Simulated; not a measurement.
**Ba2SiO4: Coordination and Ba-135 quadrupole coupling**

Cell: a structure deposited in the COD, its atoms then relaxed with PBE in this cell.

Space group Pnma (No. 62); a = 7.5130, b = 5.7720, c = 10.2250 Å.

| site | Wyckoff | site symmetry | x | y | z |
| --- | --- | --- | --- | --- | --- |
| Ba1 | 4c | .m. | 0.8398 | 0.7500 | 0.0844 |
| Ba5 | 4c | .m. | 0.0097 | 0.7500 | 0.6939 |
| Si | 4c | .m. | 0.7720 | 0.7500 | 0.4210 |
| O13 | 4c | .m. | 0.9902 | 0.7500 | 0.4147 |
| O17 | 4c | .m. | 0.6947 | 0.7500 | 0.5732 |
| O21 | 8d | 1 | 0.6912 | 0.9837 | 0.3506 |

One atom of each set is listed.

Computed with an electronic-structure code: DFT, PBE, plane waves and PAW, scalar-relativistic, 420 eV cutoff, Γ-centred 3×4×3 k-points, Fermi–Dirac smearing 0.02 eV.

Q(Ba-135) = 153.0 mb.

**Question.** Order the Ba environments from the weakest to the strongest quadrupole coupling.
A. Ba5: 9 O at 2.67–3.09 Å
B. Ba1: 10 O at 2.63–3.24 Å; also 1 O at 3.56 Å

**Answer.** B (23.0 MHz, η = 0.69), A (35.7 MHz, η = 0.93).

Like point charges on the first shell alone (each adding as 1/d³) would put Ba1 above Ba5: the covalent part of each bond and the atoms beyond the first shell count as well.

Without spin–orbit coupling (the program notes it for Ba) the gradients can shift by some per cent, and by up to a factor of two, as the program warns.

Time and hardware: the run behind this (28 atoms in its input) needed 3.7 min of wall time on one thread of Intel Xeon Platinum 8259CL (Skylake/Cascade Lake). Command: `dft run input.yaml --threads 1 --pin off --max-ram 3072MiB --backend cpu --events-out ev --progress --plain --runs-dir out`. The host was shared, and the program was a development build.
